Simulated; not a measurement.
Input and command of a plane-wave DFT calculation:

```yaml
crystal:
  lattice:
    - [-1.6773607215, -2.9052739923, 0.0]
    - [1.6773607215, -2.9052739923, 0.0]
    - [0.0, 0.0001936849, 16.7486471386]
  atoms:
    - { symbol: Al, position: [0.0389147497, 0.0389147497, 0.9424908012] }
    - { symbol: Al, position: [0.7055647497, 0.7055647497, 0.4424908012] }
    - { symbol: Al, position: [0.038885918, 0.038885918, 0.0775394411] }
    - { symbol: Al, position: [0.372235918, 0.372235918, 0.5775394411] }
    - { symbol: Al, position: [0.0388940974, 0.0388940974, 0.3229234845] }
    - { symbol: Al, position: [0.3722440974, 0.3722440974, 0.8229234845] }
    - { symbol: Al, position: [0.3722229291, 0.3722229291, 0.1878748446] }
    - { symbol: Al, position: [0.7055729291, 0.7055729291, 0.6878748446] }
    - { symbol: C, position: [0.3722185858, 0.3722185858, 0.0575741591] }
    - { symbol: C, position: [0.7055685858, 0.7055685858, 0.5575741591] }
    - { symbol: C, position: [0.0388902613, 0.0388902613, 0.2078401266] }
    - { symbol: C, position: [0.3722402613, 0.3722402613, 0.7078401266] }
    - { symbol: C, position: [0.3722294236, 0.3722294236, 0.3827071429] }
    - { symbol: C, position: [0.7055794236, 0.7055794236, 0.8827071429] }
basis:
  ecutwfc: 420
kpoints:
  mp_grid: { grid: [9, 9, 2] }
hamiltonian:
  xc: pbe
scf:
  occupations: { method: gaussian, width: 0.05 }
output:
  forces: true
  stress: true
  eigenvalues: true
```

```bash
dft run input.yaml --threads 2 --pin off --max-ram 5120MiB --backend cpu --events-out ev --progress --plain --runs-dir out
```

Processor: INTEL(R) XEON(R) PLATINUM 8581C CPU @ 2.30GHz (Emerald Rapids), 2 threads, on a host shared with other jobs.

Task: Estimate time, memory and problem size.

Result: About 5.6 s on 2 threads of INTEL(R) XEON(R) PLATINUM 8581C CPU @ 2.30GHz (Emerald Rapids), with other jobs on the host, peak memory 0.56 GiB. It solves 38 bands at 50 k points (the mesh reduced by symmetry) with about 3235 plane waves, in 6 SCF iterations.
